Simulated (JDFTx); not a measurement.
Crystal: BaO.

```
CELL_PARAMETERS angstrom
0.00000 2.75000 2.75000
2.75000 0.00000 2.75000
2.75000 2.75000 0.00000
ATOMIC_POSITIONS crystal
Ba 0.00000 0.00000 0.00000
O 0.50000 0.50000 0.50000
```

Program: JDFTx 1.7.0 (patched build). Alike in all runs: task single point; no spin polarisation; cell as given; k mesh 8 × 8 × 8; cutoff (eV) 1143; smearing fermi-dirac 0.05 eV.

Problem. Order these runs on this cell by their pressure, lowest first.
A. level PBE; potentials or basis PseudoDojo-SR-PBE-0.5-standard
B. level BLYP; potentials or basis PseudoDojo-SR-PBE-0.5-standard
C. level HLE16; potentials or basis PseudoDojo-SR-PBE-0.5-standard
D. level PBEsol; potentials or basis PseudoDojo-SR-PBEsol-0.4.1-standard with smoothed tails; local potential set to -Z/r beyond 6 bohr
E. level LDA; potentials or basis PseudoDojo-SR-LDA-0.4.1-standard

Solution. C (-6.8 GPa), E (-2.1 GPa), D (0.4 GPa), A (2.8 GPa), B (6.2 GPa).

Caveats: the potentials were made for another functional, which shifts forces and pressure (some runs); this release of the barium file is off (some runs); the potentials were made for a functional far from this one (some runs).

Wall times with 2 atoms in the input: LDA single point, 53 s; PBEsol single point, 1.8 min; BLYP single point, 2.3 min; PBE single point, 2.4 min; HLE16 single point, 2.5 min. They ran on one thread of Arm Neoverse V1 or Intel Xeon 6975P-C (Granite Rapids). Each time covers all that its run computed. The hosts were shared with other jobs.
